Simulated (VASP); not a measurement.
# HfB (Fm-3m) in VASP: notebook

One crystal, HfB, is run at these levels: PBE; tasks: single point.

Everything below comes from runs of VASP 6.6.1. Logs are shortened: lines on timing, memory, paths and dates and some standing lists are left out, and cuts for length are marked.

## 1. The structure

The structure is cubic, space group Fm-3m (No. 225). Conventional cell: a = 4.620 Å, b = 4.620 Å, c = 4.620 Å, α = 90.00°, β = 90.00°, γ = 90.00°. Hf (site symmetry m-3m) is surrounded by 6 B at 2.31 Å. B (site symmetry m-3m) has 6 Hf at 2.31 Å as nearest neighbours.

## 2. Single point, PBE

The input, INCAR:

```
SYSTEM = HfB
  PREC = Accurate
  ENCUT = 460
  EDIFF = 1E-7
  ISMEAR = 0
  SIGMA = 0.1
  LREAL = .FALSE.
  LASPH = .TRUE.
  NELM = 100
  ALGO = Normal
  ISIF = 2
  LWAVE = .FALSE.
  LCHARG = .FALSE.
  GGA = PE
  ADDGRID = .FALSE.
```

The input, KPOINTS:

```
Automatic mesh
0
G
  15 15 15
  0 0 0
```

The input, POSCAR:

```
HfB
1.0
    0.0000000000      2.3100000000      2.3100000000
    2.3100000000      0.0000000000      2.3100000000
    2.3100000000      2.3100000000      0.0000000000
Hf B
1 1
Direct
    0.5151560000      0.4972490000      0.5170180000
   -0.0078840000     -0.0130770000      0.0248910000
```

Potentials or basis: VASP PAW PBE potentials, release 64 (Hf_pv, B_s).

Started as:

```
$ cat potpaw_PBE.64/Hf_pv/POTCAR potpaw_PBE.64/B_s/POTCAR > POTCAR
$ mpirun -np 1 vasp_std > vasp.out
```

OUTCAR:

```text
SYSTEM = HfB
   PREC = Accurate
   ENCUT = 460
   EDIFF = 1E-7
   ISMEAR = 0
   LREAL = .FALSE.
   LASPH = .TRUE.
   NELM = 100
   ISIF = 2
   GGA = PE

 Found   1688 irreducible k-points:

 Following reciprocal coordinates:
            Coordinates               Weight
  0.000000  0.000000  0.000000      1.000000
  0.066667  0.000000  0.000000      2.000000
  0.000000  0.066667  0.000000      2.000000
  0.000000  0.000000  0.066667      2.000000
  0.066667  0.066667  0.066667      2.000000
  0.133333  0.000000  0.000000      2.000000
   k-points           NKPTS =   1688   k-points in BZ     NKDIM =   1688   number of bands    NBANDS=     10
   number of dos      NEDOS =    301   number of ions     NIONS =      2
   total plane-waves  NPLWV =  13824
   dimension x,y,z NGX =    24 NGY =   24 NGZ =   24
   dimension x,y,z NGXF=    48 NGYF=   48 NGZF=   48
   ions per type =               1   1
   NGX,Y,Z   is equivalent  to a cutoff of  12.21, 12.21, 12.21 a.u.
   NGXF,Y,Z  is equivalent  to a cutoff of  24.43, 24.43, 24.43 a.u.
 SYSTEM =  HfB
   PREC   = accura    normal or accurate (medium, high low for compatibility)
   ISTART =      0    job   : 0-new  1-cont  2-samecut
   ICHARG =      2    charge: 1-file 2-atom 10-const
   ISPIN  =      1    spin polarized calculation?
   LNONCOLLINEAR =      F non collinear calculations
   LSORBIT =      F    spin-orbit coupling
   LASPH  =      T    aspherical Exc in radial PAW
   ENCUT  =  460.0 eV  33.81 Ry    5.81 a.u.   5.71  5.71  5.71*2*pi/ulx,y,z
   NELM   =    100;   NELMIN=  2; NELMDL= -5     # of ELM steps
   EDIFF  = 0.1E-06   stopping-criterion for ELM
   LREAL  =      F    real-space projection
   EDIFFG = 0.1E-05   stopping-criterion for IOM
   NSW    =      0    number of steps for IOM
   IBRION =     -1    ionic relax: 0-MD 1-quasi-New 2-CG
   NFREE  =      0    steps in history (QN), initial steepest desc. (CG)
   ISIF   =      2    stress and relaxation
   ISYM   =      2    0-nonsym 1-usesym 2-fastsym
   POTIM  = 0.5000    time-step for ionic-motion
   TEBEG  =    0.0;   TEEND  =   0.0 temperature during run
   PSTRESS=    0.0 pullay stress
   NELECT =      13.0000    total number of electrons
   NUPDOWN=      -1.0000    fix difference up-down
   EMIN   =  10.00;   EMAX   =-10.00  energy-range for DOS
   EFERMI =   0.00;   METHOD = LEGACY
   ISMEAR =     0;   SIGMA  =   0.10  broadening in eV -4-tet -1-fermi 0-gaus
   EFERMI_NEDOS =   21; number of points for ismear=-14 and -15
   IALGO  =     38    algorithm
   IMIX   =      4    mixing-type and parameters
     AMIX     =   0.40;   BMIX     =  1.00
     AMIX_MAG =   1.60;   BMIX_MAG =  1.00
  volume/ion in A,a.u.               =      12.33        83.18
  Fermi-wavevector in a.u.,A,eV,Ry     =   1.322617  2.499383 23.800871  1.749315
  Thomas-Fermi vector in A             =   2.452285
   LORBIT       =      0    0 simple, 1 ext, 2 COOP (PROOUT), +10 PAW based schemes
   GGA     = PE    functional components
   LHFCALC =     F    Hartree Fock is set to
   AEXX    =    0.0000 exact exchange contribution
   IVDW    =     0    specifies the selected vdW correction
   LEPSILON=     F    determine dielectric tensor
   LRPA    =     F    only Hartree local field effects (RPA)
 non-spin polarized calculation
 Gauss-broadening in eV      SIGMA  =   0.10
  energy-cutoff  :      460.00
  volume of cell :       24.65
 maximum number of plane-waves:       564
   NGX = 11   NGY = 11   NGZ = 11

 number of electron      13.0000000 magnetization

 Free energy of the ion-electron system (eV)
  ---------------------------------------------------
  ext. energy  EPLUGINS =         0.00000000
  ---------------------------------------------------
  free energy    TOTEN  =       -17.11143197 eV

  energy without entropy =      -17.10655281  energy(sigma->0) =      -17.10899239

 E-fermi :   5.7568     XC(G=0): -12.2652

 val. band max:        5.7563009242   @ k =   0.2667  -0.0667   0.0667
 cond. band min:       5.7569190100   @ k =  -0.1333   0.2000  -0.0667
 fundamental gap:      0.0006180858
 Fermi energy:         5.7567955151

 k-point     1 :       0.0000    0.0000    0.0000
  band No.  band energies     occupation
      1     -22.5787      2.00000
      2     -22.5724      2.00000
      3     -22.5710      2.00000
      4      -3.8391      2.00000
      5       7.7802      0.00000
      6       7.7932      0.00000
      7       7.9311      0.00000
      8       9.1571      0.00000
      9       9.6599      0.00000
     10       9.8573      0.00000

 k-point     2 :       0.0667    0.0000    0.0000
  band No.  band energies     occupation
      1     -22.6081      2.00000
      2     -22.5798      2.00000
      3     -22.5750      2.00000
      4      -3.7097      2.00000
      5       7.3276      0.00000
      6       7.7051      0.00000
      7       7.8408      0.00000
      8       8.6900      0.00000
      9       8.9262      0.00000
     10       9.9898      0.00000

 k-point     3 :       0.0000    0.0667    0.0000
  band No.  band energies     occupation
      1     -22.6087      2.00000
      2     -22.5791      2.00000
      3     -22.5751      2.00000
      4      -3.7095      2.00000
      5       7.3164      0.00000
      6       7.7122      0.00000
      7       7.8477      0.00000
      8       8.7575      0.00000
      9       8.9058      0.00000
     10       9.8950      0.00000

 k-point     4 :       0.0000    0.0000    0.0667
  band No.  band energies     occupation
      1     -22.6088      2.00000
      2     -22.5790      2.00000
      3     -22.5752      2.00000
      4      -3.7095      2.00000
      5       7.3156      0.00000
      6       7.7120      0.00000
      7       7.8485      0.00000
      8       8.7768      0.00000
      9       8.8909      0.00000
     10       9.8868      0.00000

 k-point     5 :       0.0667    0.0667    0.0667
  band No.  band energies     occupation
      1     -22.6080      2.00000
      2     -22.5798      2.00000
      3     -22.5751      2.00000
      4      -3.7097      2.00000
      5       7.3317      0.00000
      6       7.7014      0.00000
      7       7.8380      0.00000
      8       8.6894      0.00000
      9       8.9131      0.00000
     10      10.0213      0.00000

 k-point     6 :       0.1333    0.0000    0.0000
  band No.  band energies     occupation
      1     -22.7025      2.00000
      2     -22.5897      2.00000
      3     -22.5847      2.00000
      4      -3.3335      2.00000
      5       6.4297      0.00000
      6       7.0826      0.00000
      7       7.1520      0.00000
      8       8.7168      0.00000
      9       8.7997      0.00000
     10      10.3447      0.00000

 [... further k-points ...]

------------------------ aborting loop because EDIFF is reached ----------------------------------------

  FORCE on cell =-STRESS in cart. coord.  units (eV):
  Direction    XX          YY          ZZ          XY          YZ          ZX
  --------------------------------------------------------------------------------------
  -------------------------------------------------------------------------------------
  Total        4.6822809      4.7454524      4.9926944     -0.0042218     -0.0601544     -0.0096800
  in kB      304.3001147    308.4056122    324.4737994     -0.2743762     -3.9094182     -0.6291010
  external PRESSURE =     312.3931754 kB  Pullay stress =       0.0000000 kB

 VOLUME and BASIS-vectors are now :
 -----------------------------------------------------------------------------
  energy-cutoff  :      460.00
  volume of cell :       24.65
      direct lattice vectors                 reciprocal lattice vectors
     0.000000000  2.310000000  2.310000000    -0.216450216  0.216450216  0.216450216
     2.310000000  0.000000000  2.310000000     0.216450216 -0.216450216  0.216450216
     2.310000000  2.310000000  0.000000000     0.216450216  0.216450216 -0.216450216

 POSITION                                       TOTAL-FORCE (eV/Angst)
 -----------------------------------------------------------------------------------
      2.34296      2.38432      2.33866        -0.064667     -0.402404     -0.907578
      2.33729      2.34929      4.57158         0.064667      0.402404      0.907578
 -----------------------------------------------------------------------------------
    total drift:                                0.000031     -0.000001     -0.000003

  FREE ENERGIE OF THE ION-ELECTRON SYSTEM (eV)
  ---------------------------------------------------
  free  energy   TOTEN  =       -17.1114319677 eV

  energy  without entropy=      -17.1065528118  energy(sigma->0) =      -17.10899239
```

Run time: 100 s. Hardware: 1 thread of Intel Xeon 6975P-C (Granite Rapids), shared host; peak memory 0.51 GiB.

The run converged, but some of its settings lie outside the range that counts as converged, so its numbers aren't taken as properties of the crystal.

Results:

```
Free energy            : -17.1114 eV
Pressure               : 31.2 GPa
Largest force          : 0.995 eV/Å
Band gap on the k mesh : none (metal or under the smearing width)
```

## 3. Single point, PBE

INCAR: that of step 2 with these lines changed.

```diff
@@ -5,3 +5,3 @@
   ISMEAR = 0
-  SIGMA = 0.1
+  SIGMA = 0.05
   LREAL = .FALSE.
```

KPOINTS is that of step 2.

The input, POSCAR:

```
HfB
1.0
    0.0000000000      2.3100000000      2.3100000000
    2.3100000000      0.0000000000      2.3100000000
    2.3100000000      2.3100000000      0.0000000000
Hf B
1 1
Direct
    0.5000000000      0.5000000000      0.5000000000
    0.0000000000      0.0000000000      0.0000000000
```

Potentials or basis: VASP PAW PBE potentials, release 64 (Hf_pv, B_s).

Started as:

```
$ cat potpaw_PBE.64/Hf_pv/POTCAR potpaw_PBE.64/B_s/POTCAR > POTCAR
$ mpirun -np 1 vasp_std > vasp.out
```

OUTCAR:

```text
SYSTEM = HfB
   PREC = Accurate
   ENCUT = 460
   EDIFF = 1E-7
   ISMEAR = 0
   LREAL = .FALSE.
   LASPH = .TRUE.
   NELM = 100
   ISIF = 2
   GGA = PE

 Found    120 irreducible k-points:

 Following reciprocal coordinates:
            Coordinates               Weight
  0.000000  0.000000  0.000000      1.000000
  0.066667  0.000000  0.000000      8.000000
  0.133333  0.000000  0.000000      8.000000
  0.200000  0.000000  0.000000      8.000000
  0.266667  0.000000  0.000000      8.000000
  0.333333  0.000000  0.000000      8.000000
   k-points           NKPTS =    120   k-points in BZ     NKDIM =    120   number of bands    NBANDS=     10
[... 157 lines left out ...]
  --------------------------------------------------------------------------------------
  -------------------------------------------------------------------------------------
  Total        4.7263404      4.7263404      4.7263404      0.0000000     -0.0000000      0.0000000
  in kB      307.1635284    307.1635284    307.1635284      0.0000000     -0.0000000      0.0000000
  external PRESSURE =     307.1635284 kB  Pullay stress =       0.0000000 kB

 VOLUME and BASIS-vectors are now :
 -----------------------------------------------------------------------------
  energy-cutoff  :      460.00
  volume of cell :       24.65
      direct lattice vectors                 reciprocal lattice vectors
     0.000000000  2.310000000  2.310000000    -0.216450216  0.216450216  0.216450216
     2.310000000  0.000000000  2.310000000     0.216450216 -0.216450216  0.216450216
     2.310000000  2.310000000  0.000000000     0.216450216  0.216450216 -0.216450216

 POSITION                                       TOTAL-FORCE (eV/Angst)
 -----------------------------------------------------------------------------------
      2.31000      2.31000      2.31000        -0.000000      0.000000      0.000000
      0.00000      0.00000      0.00000         0.000000     -0.000000     -0.000000
 -----------------------------------------------------------------------------------
    total drift:                               -0.000000     -0.000000      0.000000

  FREE ENERGIE OF THE ION-ELECTRON SYSTEM (eV)
  ---------------------------------------------------
  free  energy   TOTEN  =       -17.1516081833 eV

  energy  without entropy=      -17.1505899817  energy(sigma->0) =      -17.15109908
```

stdout:

```text
POSCAR found type information on POSCAR HfB
 POSCAR found :  2 types and       2 ions
 scaLAPACK will be used
 LDA part: xc-table for (Slater+PW92), standard interpolation
 POSCAR, INCAR and KPOINTS ok, starting setup
 FFT: planning ... GRIDC
 FFT: planning ... GRID_SOFT
 FFT: planning ... GRID
 WAVECAR not read
 entering main loop
```

Wall time 8.7 s (1 thread of Intel Xeon 6975P-C (Granite Rapids), shared host); peak memory 0.15 GiB.

The run converged, but some of its settings lie outside the range that counts as converged, so its numbers aren't taken as properties of the crystal.

What came out:

```yaml
Free_energy: -17.1516 eV
Pressure: 30.7 GPa
Band_gap_on_the_k_mesh: none (metal or under the smearing width)
```

Caveat: the pressure on the cell as given is tens of GPa.

## 4. Single point, PBE

INCAR is that of step 3.

KPOINTS is that of step 3.

The input, POSCAR:

```
HfB
1.0
    0.0000000000      2.3100000000      2.3100000000
    2.3100000000      0.0000000000      2.3100000000
    2.3100000000      2.3100000000      0.0000000000
Hf B
1 1
Direct
    0.5151560000      0.4972490000      0.5170180000
   -0.0078840000     -0.0130770000      0.0248910000
```

Started as:

```
$ cat potpaw_PBE.64/Hf_pv/POTCAR potpaw_PBE.64/B_s/POTCAR > POTCAR
$ mpirun -np 1 vasp_std > vasp.out
```

It took 1.7 min on 1 thread of Intel Xeon 6975P-C (Granite Rapids), shared host; peak memory 0.51 GiB.

The run converged, but some of its settings lie outside the range that counts as converged, so its numbers aren't taken as properties of the crystal.

What came out:

```
Free energy            : -17.1097 eV
Pressure               : 31.3 GPa
Largest force          : 1.000 eV/Å
Band gap on the k mesh : none (metal or under the smearing width)
```

## 5. Single point, PBE

INCAR: that of step 4 with these lines changed.

```diff
@@ -5,3 +5,3 @@
   ISMEAR = 0
-  SIGMA = 0.05
+  SIGMA = 0.02
   LREAL = .FALSE.
```

KPOINTS is that of step 4.

The input, POSCAR:

```
HfB
1.0
    0.0000000000      2.3100000000      2.3100000000
    2.3100000000      0.0000000000      2.3100000000
    2.3100000000      2.3100000000      0.0000000000
Hf B
1 1
Direct
    0.5000000000      0.5000000000      0.5000000000
    0.0000000000      0.0000000000      0.0000000000
```

Started as:

```
$ cat potpaw_PBE.64/Hf_pv/POTCAR potpaw_PBE.64/B_s/POTCAR > POTCAR
$ mpirun -np 1 vasp_std > vasp.out
```

It took 8.8 s on 1 thread of Intel Xeon 6975P-C (Granite Rapids), shared host; peak memory 0.16 GiB.

These settings aren't checked as converged: the numbers below hold their error.

What came out:

| Property | Result |
| --- | --- |
| Free energy | -17.1512 eV |
| Pressure | 30.7 GPa |
| Band gap on the k mesh | none (metal or under the smearing width) |

Caveat: the pressure on the cell as given is tens of GPa.

## 6. For comparison

An earlier run on the cell as given: functional PBE; potentials or basis VASP PAW PBE potentials, release 64 (Hf_pv, B); cutoff 520 eV; k mesh 10 × 10 × 10; occupations fermi-dirac, width 0.05 eV; no spin polarisation.

* Pressure: 30.5 GPa
* Band gap on the k mesh: none (metal or under the smearing width)
